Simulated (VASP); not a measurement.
# WS2 in VASP: further runs

Aim: see how the results for WS2 move with the level of theory and the settings. Levels: LDA, PBE+D3(BJ). Tasks: phonons.

All numbers are computed with VASP 6.6.1; they aren't measurements. Logs are shortened: lines on timing, memory, paths and dates and some standing lists are left out, and cuts for length are marked.

### Step 1. Starting point

The cell holds a slab with vacuum, 12 atoms: a = 3.129 Å, b = 3.129 Å, c = 39.875 Å, α = 90.00°, β = 90.00°, γ = 120.00°.

### Step 2. Phonons, LDA

POSCAR

```
WS2
1.0
    3.1293833394      0.0000000000      0.0000000000
   -1.5646916696      2.7101254662      0.0000000000
    0.0000000000      0.0000000000     39.8750000000
  S               W
     8     4
Direct
     0.3333333300000021    0.6666666699999979    0.2317090202101600
     0.3333333300000021    0.6666666699999979    0.3100749978824285
     0.6666666699999979    0.3333333300000021    0.3843413094562161
     0.6666666699999979    0.3333333300000021    0.4627595504431170
     0.3333333300000021    0.6666666699999979    0.5372404495568831
     0.3333333300000021    0.6666666699999979    0.6156586905437839
     0.6666666699999979    0.3333333300000021    0.6899250021175715
     0.6666666699999979    0.3333333300000021    0.7682909797898401
     0.6666666699999979    0.3333333300000021    0.2708556394757332
     0.3333333300000021    0.6666666699999979    0.4235526256622630
     0.6666666699999979    0.3333333300000021    0.5764473743377370
     0.3333333300000021    0.6666666699999979    0.7291443605242668
```

INCAR.step1

```
SYSTEM = WS2
PREC     = Accurate       ! precision mode
ENCUT    = 600            ! plane-wave cutoff, eV
EDIFF    = 1E-8           ! SCF threshold, eV
ISMEAR   = 0              ! smearing method
SIGMA    = 0.03           ! smearing width, eV
LREAL    = .False.        ! projectors in reciprocal space
LASPH    = .True.         ! aspherical terms in the spheres
NELM     = 80             ! most SCF steps
ALGO     = Normal         ! electronic algorithm
ISIF     = 2              ! what is computed and relaxed
LWAVE    = .False.        ! write WAVECAR
LCHARG   = .False.        ! write CHGCAR
GGA      = CA             ! functional
LATTICE_CONSTRAINTS= .TRUE. .TRUE. .FALSE.
KPAR     = 8            
IBRION   = 2              ! ionic algorithm
NSW      = 40             ! ionic steps
EDIFFG   = -0.002         ! ionic threshold
```

INCAR.step2

```
SYSTEM = WS2
PREC     = Accurate       ! precision mode
ENCUT    = 600            ! plane-wave cutoff, eV
EDIFF    = 1E-8           ! SCF threshold, eV
ISMEAR   = 0              ! smearing method
SIGMA    = 0.03           ! smearing width, eV
LREAL    = .False.        ! projectors in reciprocal space
LASPH    = .True.         ! aspherical terms in the spheres
NELM     = 80             ! most SCF steps
ALGO     = Normal         ! electronic algorithm
ISIF     = 2              ! what is computed and relaxed
LWAVE    = .False.        ! write WAVECAR
LCHARG   = .False.        ! write CHGCAR
GGA      = CA             ! functional
LATTICE_CONSTRAINTS= .TRUE. .TRUE. .FALSE.
KPAR     = 8            
IBRION   = 6              ! ionic algorithm
NFREE    = 2            
POTIM    = 0.015          ! step
NSW      = 1              ! ionic steps
```

KPOINTS

```
regular mesh
0
Gamma
  12 12 1
  0 0 0
```

Potentials or basis: VASP PAW LDA potentials, release 64 (S, W_sv).

On the command line:

```console
$ cat potpaw_LDA.64/S/POTCAR potpaw_LDA.64/W_sv/POTCAR > POTCAR
$ cp INCAR.step1 INCAR
$ mpirun -np 8 vasp_std > vasp.out
$ cp CONTCAR POSCAR
$ cp INCAR.step2 INCAR
$ mpirun -np 8 vasp_std > vasp.out
```

OUTCAR:

```text
SYSTEM = WS2
   PREC = Accurate
   ENCUT = 600
   EDIFF = 1E-8
   ISMEAR = 0
   LREAL = .False.
   LASPH = .True.
   NELM = 80
   ISIF = 2
   GGA = CA
   IBRION = 6
   NFREE = 2
   POTIM = 0.015
   NSW = 1

 ion  position               nearest neighbor table
   1  0.333  0.667  0.232-   9 2.39   9 2.39   9 2.39
   2  0.333  0.667  0.310-   9 2.39   9 2.39   9 2.39
   3  0.667  0.333  0.384-  10 2.39  10 2.39  10 2.39
   4  0.667  0.333  0.463-  10 2.39  10 2.39  10 2.39
   5  0.333  0.667  0.537-  11 2.39  11 2.39  11 2.39
   6  0.333  0.667  0.616-  11 2.39  11 2.39  11 2.39
   7  0.667  0.333  0.690-  12 2.39  12 2.39  12 2.39
   8  0.667  0.333  0.768-  12 2.39  12 2.39  12 2.39
   9  0.667  0.333  0.271-   1 2.39   1 2.39   1 2.39   2 2.39   2 2.39   2 2.39
  10  0.333  0.667  0.424-   3 2.39   3 2.39   3 2.39   4 2.39   4 2.39   4 2.39
  11  0.667  0.333  0.576-   6 2.39   6 2.39   6 2.39   5 2.39   5 2.39   5 2.39
  12  0.333  0.667  0.729-   8 2.39   8 2.39   8 2.39   7 2.39   7 2.39   7 2.39

  LATTYP: Found a hexagonal cell.
 ALAT       =     3.1293833394
 C/A-ratio  =    12.7421270184

  Lattice vectors:

 A1 = (   3.1293833394,   0.0000000000,   0.0000000000)
 A2 = (  -1.5646916696,   2.7101254662,   0.0000000000)
 A3 = (   0.0000000000,   0.0000000000,  39.8750000000)

Analysis of symmetry for initial positions (statically):
=====================================================================
 Subroutine PRICEL returns:
 Original cell was already a primitive cell.

 Routine SETGRP: Setting up the symmetry group for a
 hexagonal supercell.

 Subroutine GETGRP returns: Found 12 space group operations
 (whereof 12 operations were pure point group operations)
 out of a pool of 24 trial point group operations.

The static configuration has the point symmetry D_3d.

Analysis of symmetry for dynamics (positions and initial velocities):
[... 178 lines left out ...]
------------------------ aborting loop because EDIFF is reached ----------------------------------------

  FORCE on cell =-STRESS in cart. coord.  units (eV):
  Direction    XX          YY          ZZ          XY          YZ          ZX
  --------------------------------------------------------------------------------------
  -------------------------------------------------------------------------------------
  Total       -0.0233743     -0.0233743     -0.1093223     -0.0000000      0.0000000      0.0000000
  in kB       -0.1107389     -0.1107389     -0.5179292     -0.0000000      0.0000000      0.0000000
  external PRESSURE =      -0.2464690 kB  Pullay stress =       0.0000000 kB
[... 119 lines left out ...]
  FREE ENERGIE OF THE ION-ELECTRON SYSTEM (eV)
  ---------------------------------------------------
  free  energy   TOTEN  =      -104.9395387879 eV

  energy  without entropy=     -104.9395387879  energy(sigma->0) =     -104.93953879

[... ionic steps 4 to 22 ...]

--------------------------------------- Ionic step       23  -------------------------------------------

 number of electron     104.0000001 magnetization

------------------------ aborting loop because EDIFF is reached ----------------------------------------
[... 87 lines left out ...]
--------------------------------------- Ionic step       25  -------------------------------------------

 number of electron     104.0000001 magnetization

 Free energy of the ion-electron system (eV)
  ---------------------------------------------------
  ext. energy  EPLUGINS =         0.00000000
  ---------------------------------------------------
  free energy    TOTEN  =      -104.93695802 eV

  energy without entropy =     -104.93695802  energy(sigma->0) =     -104.93695802

 E-fermi :   2.9298     XC(G=0):  -7.2276

 val. band max:        2.6009602147   @ k =   0.0000   0.0000   0.0000
 cond. band min:       3.6223057729   @ k =   0.1667   0.1667   0.0000
 fundamental gap:      1.0213455583
 Fermi energy:         2.9298315444

 k-point     1 :       0.0000    0.0000    0.0000
  band No.  band energies     occupation
      1     -71.4794      2.00000
      2     -71.4737      2.00000
      3     -71.4676      2.00000
      4     -71.4513      2.00000
      5     -36.0382      2.00000
      6     -36.0333      2.00000
[... 1263 lines left out ...]
  FREE ENERGIE OF THE ION-ELECTRON SYSTEM (eV)
  ---------------------------------------------------
  free  energy   TOTEN  =      -104.9369580240 eV

  energy  without entropy=     -104.9369580240  energy(sigma->0) =     -104.93695802

 INTERNAL STRAIN TENSORS FROM DISPLACED ATOMS
 ============================================

 INTERNAL STRAIN TENSOR FOR ION    1 for displacements in x,y,z  (eV/Angst):
          X           Y           Z          XY          YZ          ZX
  --------------------------------------------------------------------------------
  x    -0.00000     0.00000     0.00000    -3.83056     0.00000    16.39022
  y    -3.83056     3.83056     0.00000     0.00000    16.39023     0.00000
  z    12.13199    12.13199    32.50947     0.00000     0.00000     0.00000
[... 8 lines left out ...]
 INTERNAL STRAIN TENSOR FOR ION   12 for displacements in x,y,z  (eV/Angst):
          X           Y           Z          XY          YZ          ZX
  --------------------------------------------------------------------------------
  x    -0.00000     0.00000     0.00000    -7.56618    -0.00000    -0.09925
  y    -7.56618     7.56618     0.00000     0.00000    -0.09924    -0.00000
  z     0.03840     0.03840    -0.28337     0.00000    -0.00000    -0.00000

 Eigenvectors and eigenvalues of the dynamical matrix
   1 f  =   13.216818 THz    83.043719 2PiTHz  440.865606 cm-1    54.660344 meV
   2 f  =   13.212030 THz    83.013635 2PiTHz  440.705896 cm-1    54.640543 meV
   3 f  =   13.180017 THz    82.812492 2PiTHz  439.638058 cm-1    54.508148 meV
   4 f  =   13.145364 THz    82.594761 2PiTHz  438.482159 cm-1    54.364834 meV
   5 f  =   12.635254 THz    79.389643 2PiTHz  421.466709 cm-1    52.255189 meV
   6 f  =   12.608160 THz    79.219403 2PiTHz  420.562933 cm-1    52.143135 meV
[... 25 lines left out ...]
  32 f  =    0.305625 THz     1.920300 2PiTHz   10.194559 cm-1     1.263964 meV
  33 f  =    0.305625 THz     1.920300 2PiTHz   10.194559 cm-1     1.263964 meV
  34 f/i=    0.003230 THz     0.020295 2PiTHz    0.107744 cm-1     0.013359 meV
  35 f/i=    0.005788 THz     0.036368 2PiTHz    0.193073 cm-1     0.023938 meV
  36 f/i=    0.005788 THz     0.036368 2PiTHz    0.193073 cm-1     0.023938 meV

 ELASTIC MODULI CONTR FROM IONIC RELAXATION (kBar)
 Direction    XX          YY          ZZ          XY          YZ          ZX
 --------------------------------------------------------------------------------
 XX        -316.5053   -218.4966   -724.9699     -0.0000      1.8778      0.0000
 YY        -218.4966   -316.5053   -724.9699     -0.0000     -1.8778     -0.0000
 ZZ        -724.9699   -724.9699  -2014.3107     -0.0000      0.0000     -0.0000
 XY          -0.0000     -0.0000     -0.0000    -49.0043     -0.0000      1.8778
 YZ           1.8778     -1.8778      0.0000     -0.0000  -1008.0015     -0.0000
 ZX           0.0000     -0.0000     -0.0000      1.8778     -0.0000  -1008.0019
 --------------------------------------------------------------------------------
```

It took 60 min on 8 MPI ranks of AMD EPYC 9R45 (Zen 5), shared host; peak memory 2.2 GiB.

Results:

```yaml
Highest_phonon_frequency_at_Γ_LO-TO_splitting_left_out: 441 cm⁻¹
```

Phonon frequencies in cm⁻¹ (negative: imaginary):
```tsv
q point	frequencies
(0.000, 0.000, 0.000)	0 0 0 10 10 16 20 20 26 26 31 40 297 297 298 298 299 299 299 299 357 357 357 357 359 359 359 359 418 419 421 421 438 440 441 441
```

[end of part 1 of 2]
